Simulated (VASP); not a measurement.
Here is a VASP 6.6.1 calculation.

Contents of POSCAR:

```
SnS
1.0
    0.0000000000      3.2651420000      3.2651420000
    3.2651420000      0.0000000000      3.2651420000
    3.2651420000      3.2651420000      0.0000000000
Sn S
1 1
Direct
    0.0000000000      0.0000000000      0.0000000000
    0.2500000000      0.2500000000      0.2500000000
```

Contents of INCAR.step1:

```
SYSTEM = SnS
PREC     = Accurate       ! precision mode
ENCUT    = 520            ! plane-wave cutoff, eV
EDIFF    = 1E-5           ! SCF threshold, eV
ISMEAR   = 0              ! smearing method
SIGMA    = 0.02           ! smearing width, eV
LREAL    = .False.        ! projectors in reciprocal space
LASPH    = .True.         ! aspherical terms in the spheres
NELM     = 80             ! most SCF steps
ALGO     = Normal         ! electronic algorithm
ISIF     = 2              ! what is computed and relaxed
LWAVE    = .True.         ! write WAVECAR
LCHARG   = .False.        ! write CHGCAR
GGA      = PE             ! functional
```

INCAR.step2

```
SYSTEM = SnS
PREC     = Accurate       ! precision mode
ENCUT    = 520            ! plane-wave cutoff, eV
EDIFF    = 1E-6           ! SCF threshold, eV
ISMEAR   = 0              ! smearing method
SIGMA    = 0.02           ! smearing width, eV
LREAL    = .False.        ! projectors in reciprocal space
LASPH    = .True.         ! aspherical terms in the spheres
NELM     = 80             ! most SCF steps
ALGO     = Normal         ! electronic algorithm
ISIF     = 2              ! what is computed and relaxed
LWAVE    = .False.        ! write WAVECAR
LCHARG   = .False.        ! write CHGCAR
GGA      = PE             ! functional
LHFCALC  = .True.         ! exact exchange
HFSCREEN = 0.2            ! screening, 1/A
PRECFOCK = Fast         
ISTART   = 1
```

Contents of KPOINTS:

```
regular mesh
0
Gamma
  4 4 4
  0 0 0
```

KPOINTS_OPT

```
path GXWKGLUWLK,UX
10
line-mode
reciprocal
 0.0000000000  0.0000000000  0.0000000000  G
 0.5000000000  0.0000000000  0.5000000000  X

 0.5000000000  0.0000000000  0.5000000000  X
 0.5000000000  0.2500000000  0.7500000000  W

 0.5000000000  0.2500000000  0.7500000000  W
 0.3750000000  0.3750000000  0.7500000000  K

 0.3750000000  0.3750000000  0.7500000000  K
 0.0000000000  0.0000000000  0.0000000000  G

 0.0000000000  0.0000000000  0.0000000000  G
 0.5000000000  0.5000000000  0.5000000000  L

 0.5000000000  0.5000000000  0.5000000000  L
 0.6250000000  0.2500000000  0.6250000000  U

 0.6250000000  0.2500000000  0.6250000000  U
 0.5000000000  0.2500000000  0.7500000000  W

 0.5000000000  0.2500000000  0.7500000000  W
 0.5000000000  0.5000000000  0.5000000000  L

 0.5000000000  0.5000000000  0.5000000000  L
 0.3750000000  0.3750000000  0.7500000000  K

 0.6250000000  0.2500000000  0.6250000000  U
 0.5000000000  0.0000000000  0.5000000000  X
```

Potentials or basis: VASP PAW PBE potentials, release 64 (Sn_d, S).

Command:

```sh
$ cat potpaw_PBE.64/Sn_d/POTCAR potpaw_PBE.64/S/POTCAR > POTCAR
$ cp INCAR.step1 INCAR
$ mpirun -np 1 vasp_std > vasp.out
$ cp INCAR.step2 INCAR
$ mpirun -np 1 vasp_std > vasp.out
```

Q: Estimate the band gap on the k mesh.

A: 0.58 eV, indirect (least direct gap 1.20 eV).

Q: Predict the pressure.

A: -0.8 GPa.

Q: Estimate the band gap along the path.

A: 0.58 eV, indirect (least direct gap 1.20 eV).

Levels at the corners of the path, in eV from the valence-band top:
```tsv
point	band 6	band 7	band 8	band 9	band 10	band 11	band 12	band 13	band 14
Γ	-14.52	-5.39	-2.79	-2.79	-2.79	2.35	2.35	2.35	5.99
X	-13.72	-8.10	-4.03	-4.03	-0.63	0.58	5.26	5.26	6.18
X	-13.72	-8.10	-4.03	-4.03	-0.63	0.58	5.26	5.26	6.18
W	-13.71	-8.05	-4.36	-4.24	0.00	2.55	2.64	4.98	6.03
W	-13.71	-8.05	-4.36	-4.24	0.00	2.55	2.64	4.98	6.03
K	-13.73	-8.04	-4.51	-3.81	-0.45	1.76	4.24	4.55	5.97
K	-13.73	-8.04	-4.51	-3.81	-0.45	1.76	4.24	4.55	5.97
Γ	-14.52	-5.39	-2.79	-2.79	-2.79	2.35	2.35	2.35	5.99
Γ	-14.52	-5.39	-2.79	-2.79	-2.79	2.35	2.35	2.35	5.99
L	-13.93	-7.81	-3.30	-3.30	-2.19	3.09	3.09	3.81	7.46
L	-13.93	-7.81	-3.30	-3.30	-2.19	3.09	3.09	3.81	7.46
U	-13.73	-8.04	-4.51	-3.81	-0.45	1.76	4.24	4.55	5.97
U	-13.73	-8.04	-4.51	-3.81	-0.45	1.76	4.24	4.55	5.97
W	-13.71	-8.05	-4.36	-4.24	0.00	2.55	2.64	4.98	6.03
W	-13.71	-8.05	-4.36	-4.24	0.00	2.55	2.64	4.98	6.03
L	-13.93	-7.81	-3.30	-3.30	-2.19	3.09	3.09	3.81	7.46
L	-13.93	-7.81	-3.30	-3.30	-2.19	3.09	3.09	3.81	7.46
K	-13.73	-8.04	-4.51	-3.81	-0.45	1.76	4.24	4.55	5.97
U	-13.73	-8.04	-4.51	-3.81	-0.45	1.76	4.24	4.55	5.97
X	-13.72	-8.10	-4.03	-4.03	-0.63	0.58	5.26	5.26	6.18
```

Caveat: the PAW data sets were made with another functional, which shifts forces and pressure a little; spin-orbit coupling is left out, which moves the levels of the heavy elements.

Time and hardware: the HSE06 band structure behind this (2 atoms in its input) took 39 min on one MPI rank of Intel Xeon Platinum 8259CL (Skylake/Cascade Lake). The host was shared, so the time is rough.
